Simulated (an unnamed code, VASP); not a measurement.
# One calculation of CsH, two programs

```
CELL_PARAMETERS angstrom
0.00000 3.12836 3.12836
3.12836 0.00000 3.12836
3.12836 3.12836 0.00000
ATOMIC_POSITIONS crystal
Cs 0.00000 0.00000 0.00000
H 0.50000 0.50000 0.50000
```

Alike in both runs: functional PBEsol; k mesh 8 × 8 × 8; occupations gaussian, width 0.02 eV; no spin polarisation.

The unnamed code relaxed the structure, and its values are those at the end. VASP's run is a single point on that final structure, the one shown.

```csv
,VASP,unnamed code
version,VASP 6.6.1,unnamed code
potentials or method,"VASP PAW PBE potentials, release 64 (Cs_sv, H)","scalar-relativistic, plane waves, PAW"
plane-wave cutoff (eV),520,420
valence electrons in the cell,10,10
```

The unnamed code gave:

```
gap on the k mesh at the Fermi level (eV) : 2.07
least direct gap on the mesh (eV)         : 2.07
pressure (GPa)                            : 0.0
```

**Question.** Estimate VASP's values.

**Answer.** gap on the k mesh at the Fermi level (eV): 2.05; least direct gap on the mesh (eV): 2.05; pressure (GPa): 0.0.

With one functional, cell and mesh, what is left measures potentials, basis and numerics.

Caveats: the PAW data sets were made with another functional, which shifts forces and pressure a little (VASP); spin-orbit coupling is left out, which moves the levels of the heavy elements. A k mesh can miss the band edges.

Cost of the runs:

|  | unnamed code | VASP |
| --- | --- | --- |
| wall time | 4.4 s | not given |
| run on | 1 thread | 1 core |
| processor | AMD EPYC 9R14 (Zen 4) | Intel Xeon Platinum 8559C (Emerald Rapids) |
| launch command | `dft run input.yaml --threads 1 --pin off --max-ram 2560MiB --backend cpu --events-out ev --progress --plain --runs-dir out` | `mpirun -np 1 vasp_std > vasp.out` |

Each run was timed once on a host shared with other jobs, which can slow it. The unnamed code's time covers its whole relaxation, of 5 steps. The unnamed code was a development build.
